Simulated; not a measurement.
## CoH: course of a relaxation

Method: DFT PBE, scalar-relativistic, plane waves, PAW. Settings: 420 eV cutoff, 20×20×20 k-mesh, Gaussian smearing of 0.10 eV, collinear spin.

What was changed in FeH: Fe → Co on all its sites, cell and atoms relaxed.

Input:

```yaml
crystal:
  lattice:
    - [0.0, 1.8385955416, 1.8385955416]
    - [1.8385955416, 0.0, 1.8385955416]
    - [1.8385955416, 1.8385955416, 0.0]
  atoms:
    - { symbol: Co, position: [0.0, 0.0, 0.0], spin: 1.29 }
    - { symbol: H, position: [0.5, 0.5, 0.5] }
basis:
  ecutwfc: 420
kpoints:
  mp_grid: { grid: [20, 20, 20] }
hamiltonian:
  xc: pbe
scf:
  occupations: { method: gaussian, width: 0.1 }
output:
  forces: true
  stress: true
  eigenvalues: true
  populations: true
magnetization:
  spin_polarized: true
relax:
  adjacent_minimum: "off"
  f_tol: 0.01
  max_steps: 60
  cell: { stress_tol: 0.1 }
```

F is the free energy. Steps run on the plane waves of an earlier cell, but the last one, and at times one on the way, on a freshly chosen basis, so a repeated geometry can differ a little in energy.

Steps:

| step | F − F(1) (eV) | largest force component (eV/Å) | V (Å³/atom) | P (GPa) |
| --- | --- | --- | --- | --- |
| 1 | 0.0000 | 0.000 | 6.215 | 4.46 |
| 2 | -0.0026 | 0.000 | 6.290 | 1.73 |
| 3 | -0.0029 | 0.000 | 6.339 | 0.06 |
| 4 | -0.0034 | 0.000 | 6.339 | 0.10 |

Relaxed structure:

```yaml
crystal:
  lattice:
    - [0.00000, 1.85070, 1.85070]
    - [1.85070, 0.00000, 1.85070]
    - [1.85070, 1.85070, 0.00000]
  atoms:
    - { symbol: Co, position: [0.00000, 0.00000, 0.00000] }
    - { symbol: H, position: [0.50000, 0.50000, 0.50000] }
```

It takes space group Fm-3m (No. 225, cubic). Conventional cell: a = 3.701 Å, b = 3.701 Å, c = 3.701 Å, α = 90.00°, β = 90.00°, γ = 90.00°. Around Co (site symmetry m-3m) lie 6 H at 1.85 Å. H (site symmetry m-3m) is surrounded by 6 Co at 1.85 Å.

The run converged. The run took of the order of 40 core-seconds.